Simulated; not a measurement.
# Relaxation of AgI

Method: DFT PBE, scalar-relativistic, plane waves, PAW. (420 eV cutoff, 8×8×8 k-mesh, Gaussian smearing of 0.02 eV, no spin polarisation)

What was changed in LiI: Li → Ag on all its sites, cell and atoms relaxed.

Command:

```bash
dft run input.yaml --threads 1 --pin off --max-ram 2560MiB --backend cpu --events-out ev --progress --plain --runs-dir out
```

Input:

```yaml
crystal:
  lattice:
    - [0.0, 3.1376336865, 3.1376336865]
    - [3.1376336865, 0.0, 3.1376336865]
    - [3.1376336865, 3.1376336865, 0.0]
  atoms:
    - { symbol: Ag, position: [0.0, 0.0, 0.0] }
    - { symbol: I, position: [0.5, 0.5, 0.5] }
basis:
  ecutwfc: 420
kpoints:
  mp_grid: { grid: [8, 8, 8] }
hamiltonian:
  xc: pbe
scf:
  occupations: { method: gaussian, width: 0.02 }
output:
  forces: true
  stress: true
  eigenvalues: true
  write_density: true
  write_potential: true
  elf: true
  volumetric_format: npy
relax:
  adjacent_minimum: "off"
  f_tol: 0.01
  max_steps: 60
  cell: { stress_tol: 0.1 }
```

F is the free energy. Steps run on the plane waves of an earlier cell, but the last one, and at times one on the way, on a freshly chosen basis, so a repeated geometry can differ a little in energy.

Steps:

| step | F − F(1) (eV) | largest force component (eV/Å) | V (Å³/atom) | P (GPa) |
| --- | --- | --- | --- | --- |
| 1 | 0.0000 | 0.000 | 30.889 | -1.68 |
| 2 | -0.0192 | 0.000 | 29.411 | -0.25 |
| 3 | -0.0196 | 0.000 | 29.161 | 0.04 |
| 4 | -0.0188 | 0.000 | 29.161 | 0.04 |

Relaxed structure:

```yaml
crystal:
  lattice:
    - [0.00000, 3.07798, 3.07798]
    - [3.07798, 0.00000, 3.07798]
    - [3.07798, 3.07798, 0.00000]
  atoms:
    - { symbol: Ag, position: [0.00000, 0.00000, 0.00000] }
    - { symbol: I, position: [0.50000, 0.50000, 0.50000] }
```

The structure is cubic, space group Fm-3m (No. 225). Conventional cell: a = 6.156 Å, b = 6.156 Å, c = 6.156 Å, α = 90.00°, β = 90.00°, γ = 90.00°. Ag (site symmetry m-3m) has 6 I at 3.08 Å as nearest neighbours. I (site symmetry m-3m) has 6 Ag at 3.08 Å as nearest neighbours.

The run converged. It took 10 s on 1 thread of Arm Neoverse V2, on a shared host, peak memory 0.34 GiB.